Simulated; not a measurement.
A series in volume scale on ZrRu

Results calculated with an electronic-structure code, not measured. Periodic Kohn-Sham DFT of a crystal at fixed atoms, scaled to volume_scale times the given cell; pressure positive in compression, energy less spherical unpolarised free atoms, largest_vzz the field gradient of largest size among the nuclei.

The cell before it is scaled or strained (space group Pm-3m, No. 221):
```
ZrRu
1.0
      3.2500     0.0000     0.0000
      0.0000     3.2500     0.0000
      0.0000     0.0000     3.2500
Zr Ru
1 1
Direct
  0.50000 0.50000 0.50000
  0.00000 0.00000 0.00000
```

Settings of every row: method all-electron LAPW; functional PBE; relativity scalar; k mesh 13x13x13; filling fermi-dirac; smearing width 0.08 eV; basis error target 0.25 meV/atom; nucleus gaussian.

Atom start moment: 0 on all atoms.

| row | volume scale | V (Å³/atom) | pressure (GPa) | energy less free atoms (eV/atom) |
| --- | --- | --- | --- | --- |
| 1 | 0.95 | 16.306 | 14.785 | -8.8744 |
| 2 | 0.975 | 16.735 | 8.802 | -8.9058 |
| 3 | 1 | 17.164 | ? | ? |
| 4 | 1.025 | 17.593 | -1.111 | -8.9253 |
| 5 | 1.05 | 18.022 | -5.194 | -8.9167 |

Question: what pressure and energy less free atoms should row 3 give?

Worked fit of pressure. Take u = (V_r/V)^(2/3) − 1 with V_r = 17.164 Å³ an atom, which is twice the finite (Eulerian) strain; such expansions in the strain, on which the Birch-Murnaghan equation of state is built, carry the rest volume and the bulk modulus. The shown rows have u = 0.03478, 0.01702, -0.01632, -0.032. Least squares give pressure = 3.5288 + 297 × u + 764.66 × u² GPa; a straight line predicts inner rows, each left out in turn, worse (root mean square 0.49 against 0.0086 GPa). The rows lie off it by 0.002, -0.003, 0.004, -0.002. The pressure vanishes at u = -0.0123, or V = 17.48 Å³ an atom, and there the bulk modulus at fixed shape and fractions is B = −V dP/dV = (2/3)(1 + u) dP/du = 183 GPa. The withheld row has u = 0, so the fit gives 3.5288 + 297 × (0) + 764.66 × (0)² = 3.529 GPa.

The calculation gave 3.53 GPa. The fit lies 0.001 GPa (0.005 % of the column's range) below it, one unit of the last digit.

Worked fit of energy less free atoms. Take u = (V_r/V)^(2/3) − 1 with V_r = 17.164 Å³ an atom, which is twice the finite (Eulerian) strain; such expansions in the strain, on which the Birch-Murnaghan equation of state is built, carry the rest volume and the bulk modulus. The shown rows have u = 0.03478, 0.01702, -0.01632, -0.032. Least squares give energy less free atoms = −8.92218 + 0.569 × u + 23.138 × u² eV/atom; a straight line predicts inner rows, each left out in turn, worse (root mean square 0.015 against 1.4e-05 eV/atom). All shown rows lie on it to the printed digit. Its lowest point lies at u = -0.0123, or V = 17.49 Å³ an atom, and the curvature there gives the bulk modulus at fixed shape and fractions, B = (4/9)(1 + u)² E″(u)/V = 184 GPa. The withheld row has u = 0, so the fit gives −8.92218 + 0.569 × (0) + 23.138 × (0)² = -8.9222 eV/atom.

The calculation gave -8.9221 eV/atom. The fit lies 0.0001 eV/atom (0.2 % of the column's range) below it, one unit of the last digit.

Time and hardware: 5 timed runs behind this (inputs of 2 atoms) took 27 to 49 s of wall time each (median 35 s), on one thread of Intel Xeon Platinum 8488C (Sapphire Rapids). Launch command: `dft run input.yaml --threads 1 --pin off --max-ram 2048MiB --backend cpu --events-out ev --progress --plain --runs-dir out`. The hosts were shared with other jobs. The program was a development build.
